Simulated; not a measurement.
Theory: DFT r2SCAN, scalar-relativistic, plane waves, PAW. All cells share a 500 eV cutoff and Γ-centred k meshes spaced at most 0.3 Å⁻¹ (0.19 for metals, 2π included).

These are static lattice energies at zero pressure. Larger cells and other orderings weren't all tried, so the list isn't exhaustive. The k mesh leaves about 4 meV/atom of noise in metals. Spin–orbit coupling is left out. The magnetic state reached may not be the lowest. Magnetic atoms first started from parallel or listed moments, and other orders weren't tried. The functional can misorder magnetic and non-magnetic phases.

(1) Which is lower for FePt, the zinc blende or the CuAu (L1_0) structure, and by how much?

(2) Which is lower for FePt, the caesium chloride or the zinc blende structure, and by how much?

(3) Which is lower for FePt, the caesium chloride or the CuAu (L1_0) structure, and by how much?

Answers

(1) The CuAu (L1_0) structure, by 1023 meV/atom. It takes 13.9 Å³/atom against 21.3.

(2) The caesium chloride structure, by 860 meV/atom. It takes 14.2 Å³/atom against 21.3.

(3) The CuAu (L1_0) structure, by 163 meV/atom. It takes 13.9 Å³/atom against 14.2.

Time and hardware: 7 of the runs behind this (r2SCAN cell relaxation) took 16 s to 6.6 min of wall time each (median 4.5 min), on 1 to 4 threads of various AMD EPYC, Arm Neoverse and Intel Xeon processors (where recorded). Some hosts were shared, and the program was a development build.
